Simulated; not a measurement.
## ZrS: energy along a strain

ZrS, Fm-3m, a = 5.250 Å (as given, not relaxed at this level: -6.5 GPa). The structure is a COD entry; whether it is the stable form wasn't checked. The program: PBEsol, PAW, 420 eV, Γ-centred 16×16×16 mesh on 2 atoms, Gaussian smearing 0.15 eV; no spin polarisation. Cell vectors (Å): 0.000 2.625 2.625; 2.625 0.000 2.625; 2.625 2.625 0.000. The cell is strained by x per cent times the pattern (1 -1 0 0 0 0) in the order xx yy zz yz xz xy (engineering shears), with fractional coordinates held. y is the free energy over the start, V0 = 18.088 Å³/atom. Symmetry makes y even in x.

| x (%) | y (meV/atom) |
| --- | --- |
| -2.00 | ? |
| -1.00 | 2.57 |
| 0.00 | 0.00 |
| 0.25 | 0.16 |
| 0.50 | 0.64 |
| 0.75 | 1.44 |
| 1.25 | 4.03 |
| 1.50 | 5.83 |
| 1.75 | 7.96 |

Q: Fit y = c2 x² + c4 x⁴ to the other rows, get the stiffness along the pattern, and predict the missing energy.

A: Least squares on the rows shown. y = 2.558 x² + 0.01367 x⁴. The clamped-ion stiffness p·C·p = 2 × 25.58 eV × 160.2 / 18.088 Å³ = 453 GPa (second derivative at the start, which stands under stress). At x = -2.00 the fit asked for gives 10.45 meV/atom. The run gave 10.44 meV/atom, so the fit is 0.01 meV/atom too high, a small miss on the scale of the series.

The energy rises almost purely quadratically, so the rocksalt cell resists this distortion firmly and shows no sign of a soft tetragonal or orthorhombic shear. The pattern lengthens Zr-S contacts along one cubic axis and shortens them along another while keeping the bond angles at right angles. The stiffness therefore probably reflects Zr d-S p σ bonding and short-range repulsion, with a further contribution from the metallic d electrons. Every atom remains an inversion centre under this strain, so internal relaxation would not lower the curvature, and the clamped-ion value is also the relaxed-ion one. In cubic symmetry, 453 GPa corresponds to twice the difference between C11 and C12, or four times the usual tetragonal shear modulus, and should not be read as a single elastic constant. The small positive quartic term indicates slight stiffening in this strain measure. The curve leaves C44 and the bulk modulus undetermined, so it cannot establish full mechanical stability.

Time and hardware: 9 of the runs behind this (PBEsol single point; inputs of 2 atoms) took 6 to 50 s of wall time each (median 39 s), on one thread of Arm Neoverse V1 or Intel Xeon at 2.5 GHz (Skylake/Cascade Lake). Launch command: `dft run input.yaml --threads 1 --pin off --max-ram 2560MiB --backend cpu --events-out ev --progress --plain --runs-dir out`. The hosts were shared, so the times are rough. The program was a development build.
